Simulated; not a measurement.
# LiBr under changes of volume

One of the cells (20.812 Å³/atom); the others are scaled copies at fixed shape and fractional positions:

```
CELL_PARAMETERS angstrom
0.00000 2.75065 2.75065
2.75065 0.00000 2.75065
2.75065 2.75065 0.00000
ATOMIC_POSITIONS crystal
Br 0.50000 0.50000 0.50000
Li 0.00000 0.00000 0.00000
```

```yaml
Program: an electronic-structure code
Functional: PBE
Potentials_or_basis: built-in PAW
Cutoff: "420 eV (not typed: the program's choice for these potentials)"
k_mesh: 8 × 8 × 8
Occupations: fermi-dirac, width 0.05 eV
Spin: no spin polarisation
```

```tsv
volume (Å³/atom)	energy over the lowest point (meV/atom)	pressure (GPa)	gap on the mesh (eV)
19.563	?	?	?
19.979	3.66	1.3	5.12
20.395	1.06	0.7	5.03
20.812	0.00	0.1	4.94
21.228	0.30	-0.4	4.85
21.644	1.84	-0.8	4.77
22.060	4.48	-1.2	4.70
```

What does the run at 19.563 Å³/atom give?

Energy over the lowest point 7.95 meV/atom; pressure 2.0 GPa; gap on the mesh 5.22 eV.

Worked out: A Birch-Murnaghan fit of order 3 (a polynomial in V^(-2/3)) to the other rows has its minimum at 20.92 Å³/atom with B0 = V·E''(V) = 26 GPa and B' = 4.5. It gives 7.96 meV/atom at 19.563 Å³/atom, against the run's 7.95, and -dE/dV = 2.0 GPa, against 2.0. A straight line through the other rows of the gap, of slope -4.28 eV per unit of ln V (its deformation potential), extrapolates to 5.21 eV, against the run's 5.22.

Energies are extrapolated to zero smearing.

Spin-orbit coupling on Br is left out.

Run times: 7 timed runs behind this (PBE single point; inputs of 2 atoms) took 0.66 to 0.99 s of wall time each (median 0.77 s), on one thread of Intel Xeon at 2.3 GHz. Launch command: `dft run input.yaml --threads 1 --pin off --max-ram 3584MiB --backend cpu --events-out ev --progress --plain --runs-dir out`. The hosts were shared, and the program was a development build.
